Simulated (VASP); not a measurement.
# HgS: electric field gradients, 5 variants

HgS, P3_221 (no. 154), 6 atoms in the cell. PBE, electric field gradients; PAW potentials Hg, S (PBE set).

| Cell | Vzz of S (V/Å²) | Vzz of Hg (V/Å²) | Time (s) |
|---|---|---|---|
| strain = -0.02 | -123.25 | -752.95 | 11 |
| strain = -0.01 | -123.94 | -735.93 | 11 |
| as given | -124.64 | -719.23 | 11 |
| strain = 0.01 | -125.36 | -702.86 | 11 |
| strain = 0.02 | -126.11 | -686.82 | 11 |

Limits: Spin-orbit coupling is left out, which can matter next to heavy atoms; the strain is along z alone, with the lattice in the plane and the fractional coordinates held.

## Input of the first row

INCAR:
```
GGA = PE
PREC = Accurate
ENCUT = 400
EDIFF = 1E-7
LREAL = False
LASPH = True
ALGO = Normal
NELM = 120
LWAVE = False
LCHARG = False
ISMEAR = 0
SIGMA = 0.02
KPAR = 4
LEFG = True
QUAD_EFG = 387 -67.8
```

KPOINTS:
```
k-points
0
Gamma
  7 7 3
```

POSCAR:
```
HgS
1.0
    4.1450000000      0.0000000000      0.0000000000
   -2.0725000000      3.5896752987      0.0000000000
    0.0000000000      0.0000000000      9.3060800000
Hg S
3 3
Direct
    0.2802000000      0.2802000000      0.0000000000
    0.0000000000      0.7198000000      0.3333333333
    0.7198000000      0.0000000000      0.6666666667
    0.5111000000      0.5111000000      0.5000000000
    0.0000000000      0.4889000000      0.8333333333
    0.4889000000      0.0000000000      0.1666666667
```

Commands:
```
cat potpaw_PBE.64/Hg/POTCAR potpaw_PBE.64/S/POTCAR > POTCAR
mpirun -np 4 vasp_std > vasp.out
```

VASP 6.6.1 took 11 s on 4 cores (Intel Xeon 6975P-C (Granite Rapids)), a shared host.
